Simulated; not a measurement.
## LaSe: the change of pressure and energy less free atoms with volume scale

Results calculated with an electronic-structure code, not measured. Periodic Kohn-Sham DFT of a crystal at fixed atoms, scaled to volume_scale times the given cell; pressure positive in compression, energy less spherical unpolarised free atoms, largest_vzz the field gradient of largest size among the nuclei.

The cell before it is scaled or strained (space group Fm-3m, No. 225):
```
LaSe
1.0
      0.0000     3.0240     3.0240
      3.0240     0.0000     3.0240
      3.0240     3.0240     0.0000
La Se
1 1
Direct
  0.00000 0.00000 0.00000
  0.50000 0.50000 0.50000
```

Settings of every row: method all-electron LAPW; functional PBEsol; relativity scalar; k mesh 7x7x7; filling fermi-dirac; smearing width 0.02 eV; basis error target 0.25 meV/atom; nucleus gaussian.

Atom start moment: 0 on all atoms.

Limits: no spin-orbit coupling on heavy atoms.

```
row  volume scale  V (Å³/atom)  pressure (GPa)  energy less free atoms (eV/atom)
  1          0.94       25.994           4.172                           -6.5859
  2          0.96       26.547           2.253                            -6.597
  3          0.98         27.1           0.538                           -6.6017
  4          0.99       27.377          -0.249                            -6.602
  5             1       27.653          -0.994                           -6.6009
  6          1.01        27.93          -1.698                           -6.5986
  7          1.02       28.206          -2.363                            -6.595
  8          1.04       28.759          -3.586                           -6.5847
  9          1.06       29.312               ?                                 ?
```

Question: what pressure and energy less free atoms should row 9 give?

Worked fit of pressure. Take u = (V_r/V)^(2/3) − 1 with V_r = 27.515 Å³ an atom, which is twice the finite (Eulerian) strain; such expansions in the strain, on which the Birch-Murnaghan equation of state is built, carry the rest volume and the bulk modulus. The shown rows have u = 0.03864, 0.02416, 0.01018, 0.00336, -0.00333, -0.00993, -0.0164, -0.02905. Least squares give pressure = −0.627 + 111.128 × u + 327.22 × u² + 284 × u³ GPa; a parabola predicts inner rows, each left out in turn, worse (root mean square 0.0029 against 0.00075 GPa). The rows lie off it by 0.000, 0.000, 0.000, 0.001, -0.001, 0.001, 0.000, 0.000. The pressure vanishes at u = 0.0056, or V = 27.29 Å³ an atom, and there the bulk modulus at fixed shape and fractions is B = −V dP/dV = (2/3)(1 + u) dP/du = 76.9 GPa. The withheld row has u = -0.0413, so the fit gives −0.627 + 111.128 × (-0.0413) + 327.22 × (-0.0413)² + 284 × (-0.0413)³ = -4.678 GPa.

The calculation gave -4.677 GPa. The fit lies 0.001 GPa (0.011 % of the column's range) below it, one unit of the last digit. This row lies beyond the range of the fit.

Worked fit of energy less free atoms. Take u = (V_r/V)^(2/3) − 1 with V_r = 27.515 Å³ an atom, which is twice the finite (Eulerian) strain; such expansions in the strain, on which the Birch-Murnaghan equation of state is built, carry the rest volume and the bulk modulus. The shown rows have u = 0.03864, 0.02416, 0.01018, 0.00336, -0.00333, -0.00993, -0.0164, -0.02905. Least squares give energy less free atoms = −6.60161 − 0.1591 × u + 14.614 × u² eV/atom; a straight line predicts inner rows, each left out in turn, worse (root mean square 0.005 against 5.9e-05 eV/atom). The rows lie off it by 0.0000, -0.0001, 0.0000, 0.0000, 0.0000, 0.0000, 0.0001, 0.0000. Its lowest point lies at u = 0.0054, or V = 27.29 Å³ an atom, and the curvature there gives the bulk modulus at fixed shape and fractions, B = (4/9)(1 + u)² E″(u)/V = 77.1 GPa. The withheld row has u = -0.0413, so the fit gives −6.60161 − 0.1591 × (-0.0413) + 14.614 × (-0.0413)² = -6.5701 eV/atom.

The calculation gave -6.5704 eV/atom. The fit lies 0.0003 eV/atom (0.95 % of the column's range) above it; its largest miss of a shown row is 0.0001 eV/atom. This row lies beyond the range of the fit.

Time and hardware: 9 timed runs behind this (inputs of 2 atoms) took 6.4 to 24 s of wall time each (median 14 s), on one thread of Arm Neoverse V1 or Intel Xeon 6975P-C (Granite Rapids). Launch command: `dft run input.yaml --threads 1 --pin off --max-ram 3072MiB --backend cpu --events-out ev --progress --plain --runs-dir out`. The hosts were shared, so the times are rough. The program was a development build.
